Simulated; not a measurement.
**Screening insulators for a gate stack**

Plane-wave DFT, PBE, scalar-relativistic PAW potentials, cutoff 420 eV, no spin-orbit coupling; no spin polarisation. Relaxed crystals; ε∞, Born charges and zone-centre modes by linear response, the static permittivity ε0 as ε∞ plus the sum over polar modes (harmonic, 0 K, means of the diagonal; stability checked at Γ only), gaps on the k mesh. A strong mode gives over 5 % of ε0 − ε∞.

```tsv
crystal	k mesh	gap (eV)	ε∞	largest Born charge (e)	lowest strong polar mode (cm⁻¹)
YOF (R-3m)	6×6×6	4.98	3.41	3.68	212
BN (F-43m)	12×12×12	4.46	4.61	1.91	1026
HfO₂ (P2_1/c)	6×6×6	4.04	4.85	5.15	211
SiO₂ (P3_121)	6×6×4	5.68	2.43	3.40	350
CaF₂ (Fm-3m)	8×8×8	7.14	2.26	2.36	228
Al₂O₃ (R-3c)	6×6×6	5.85	3.27	2.99	373
```

Problem. Order these by static permittivity, and say what decides it.

Solution. HfO₂ (P2_1/c) 19.3, YOF (R-3m) 14.1, Al₂O₃ (R-3c) 11.0, CaF₂ (Fm-3m) 8.7, BN (F-43m) 7.0, SiO₂ (P3_121) 4.6. The lattice part ε0 − ε∞ is a sum over polar modes of terms that go as (mode charge)²/(Mω² V), with M the moving mass and V the cell volume. Mω² is the mode's spring constant, so weak springs, large Born charges and dense packing raise it. It is largest in HfO₂ (P2_1/c) (14.5), which also has the lowest strong polar mode.

Problem. How thick may each film be at an equivalent oxide thickness of 1 nm, and which holds back direct tunnelling best?

Solution. A film of permittivity κ = ε0 and thickness t has the capacitance of SiO₂ (κ = 3.9) of thickness t × 3.9/κ, so t = κ/3.9 nm: YOF (R-3m) 3.6 nm, BN (F-43m) 1.8 nm, HfO₂ (P2_1/c) 4.9 nm, SiO₂ (P3_121) 1.2 nm, CaF₂ (Fm-3m) 2.2 nm, Al₂O₃ (R-3c) 2.8 nm. The tunnelling current falls as exp(−2t√(2m*Φ)/ħ), so at fixed capacitance the exponent goes as κ√(m*Φ). Band offsets and tunnelling masses weren't computed; with a barrier in proportion to the gap and equal masses the measure is κ√E_g: HfO₂ (P2_1/c) 39, YOF (R-3m) 31, Al₂O₃ (R-3c) 27, CaF₂ (Fm-3m) 23, BN (F-43m) 15, SiO₂ (P3_121) 11. By it HfO₂ (P2_1/c) leads, with the highest κ too. A real choice also needs offsets of over 1 eV to both bands of the channel, stability against it, and few traps; Kohn–Sham gaps are too small and ε∞ somewhat too large, and films are often amorphous or of another phase.

Cost: about 81 core-minutes for the runs cited, on AMD EPYC 9R45 (Zen 5), Intel Xeon Platinum 8259CL (Skylake/Cascade Lake), Intel Xeon 6975P-C (Granite Rapids) and other processors (shared hosts).